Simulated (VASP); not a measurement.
The system is PdPt.

```
Pt Pd
1.0
     1.38340    0.79871    4.56037
    -1.38340    0.79871    4.56037
     0.00000   -1.59741    4.56037
Pt Pd
1 1
Direct
  0.50000 0.50000 0.50000
  0.00000 0.00000 0.00000
```

The cell comes from a database or a generator and needn't be the stable form of this composition.

| Property | Result |
| --- | --- |
| Program | VASP 6.6.1 |
| Task | relaxation of cell and atoms |
| Functional | PBEsol |
| Dispersion | D3 |
| Potentials or basis | VASP PAW PBE potentials, release 64 (Pt, Pd) |
| Cutoff | 600 eV |
| k mesh | 11 × 11 × 11 |
| Occupations | fermi-dirac, width 0.05 eV |
| Spin | no spin polarisation |

At the start: pressure -12.8 GPa; volume 15.12 Å³/atom.

**Question.** Where does the relaxation end?

**Answer.** Over 9 steps the energy falls by 34.7 meV/atom and the volume is 14.31 Å³/atom (-5.3 %); space group R-3m (No. 166, to 0.05 Å).

Step by step:
| step | energy change (eV) | largest force (eV/Å) | pressure (GPa) | volume (Å³) |
| --- | --- | --- | --- | --- |
| 1 | 0.0000 | 0.0000 | -12.76 | 30.23 |
| 2 | 0.3656 | 0.0000 | 47.30 | 25.26 |
| 3 | -0.0681 | 0.0000 | -0.59 | 28.69 |
| 4 | -0.0683 | 0.0000 | -0.08 | 28.64 |
| 5 | -0.0682 | 0.0000 | 0.22 | 28.60 |
| 6 | -0.0693 | 0.0000 | 0.23 | 28.60 |
| 7 | -0.0694 | 0.0000 | 0.23 | 28.60 |
| 8 | -0.0693 | 0.0000 | -0.49 | 28.67 |
| 9 | -0.0694 | 0.0000 | 0.01 | 28.62 |

Final structure:
```cif
data_structure
_symmetry_space_group_name_H-M 'P 1'
_symmetry_Int_Tables_number 1
_cell_length_a 4.7138
_cell_length_b 4.7138
_cell_length_c 4.7138
_cell_angle_alpha 33.630
_cell_angle_beta 33.630
_cell_angle_gamma 33.630
_cell_volume 28.62
loop_
_atom_site_label
_atom_site_type_symbol
_atom_site_fract_x
_atom_site_fract_y
_atom_site_fract_z
_atom_site_occupancy
Pt1 Pt 0.50000 0.50000 0.50000 1
Pd1 Pd 0.00000 0.00000 0.00000 1
```

Caveat: the PAW data sets were made with another functional, which shifts forces and pressure a little; pairwise dispersion overbinds metals, which lowers pressure and volume.

Cost: the PBEsol+D3 cell relaxation behind this (2 atoms in its input) needed 6.4 min of wall time on one MPI rank of Intel Xeon 6975P-C (Granite Rapids). Command: `mpirun -np 1 vasp_std > vasp.out`. The host was shared with other jobs, which can slow a run.
